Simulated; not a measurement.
**Computed properties of TiS**

```
Ti S
1.0
     3.26717    0.00000    0.00000
    -1.63359    2.82945    0.00000
     0.00000    0.00000    3.21706
Ti S
1 1
Direct
  0.66667 0.33333 0.00000
  0.00000 0.00000 0.50000
```

Atom numbers follow the list: Ti1, S2.

Conventional cell: a = 3.267 Å, b = 3.267 Å, c = 3.217 Å, α = 90.00°, β = 90.00°, γ = 120.00°. Ti (atom 1) is surrounded by 6 S at 2.48 Å. S (atom 2) has 6 Ti at 2.48 Å as nearest neighbours.

The cell is the one relaxed in the Materials Project (mp-1018028), not relaxed further here; entries there can be hypothetical.

Levels of theory: DFT, PBEsol, all-electron LAPW, scalar-relativistic; DFT, PBEsol, PAW with the program's default frozen-core files, scalar-relativistic.

For LAPW: a Γ-centred 13×13×11 k mesh, Fermi–Dirac smearing of 0.05 eV, basis error target 0.25 meV/atom, no spin polarisation. PAW takes a cutoff of 420 eV at this cell (files made with PBE, cores remade for this functional). The runs share mesh, smearing and spin set-up. Values come from LAPW unless marked.

| Item | Value |
| --- | --- |
| Pressure at this cell | -5.53 GPa |
| Bader charges (from the PAW run) | Ti1 +1.27, S2 -1.27 e |
| Löwdin charges (with 0.19 e of the cell spilling out of the atomic basis, so their sizes and signs hang on that basis) | Ti1 0.43, S2 -0.24 e |
| Volume per atom | 100.3 bohr³ |

Question: Predict this quantity. Density of states at the Fermi level (0.2 eV bin).

Answer: 0.23 states/eV per cell.

Question: Predict this quantity. Stress xx, yy, zz (compression positive).

Answer: -5.32, -5.32, -5.94 GPa.

Question: Give the computed value. Band gap.

Answer: None at this level of theory (metallic, semimetallic, or a small gap that the functional closes).

Run times: of two timed runs behind this (inputs of 2 atoms), the shorter needed 15 s of wall time and the longer 27 s, on one thread of Intel Xeon Platinum 8488C (Sapphire Rapids). Launch command: `dft run input.yaml --threads 1 --pin off --max-ram 2048MiB --backend cpu --events-out ev --progress --plain --runs-dir out`. The hosts were shared with other jobs. The program was a development build.
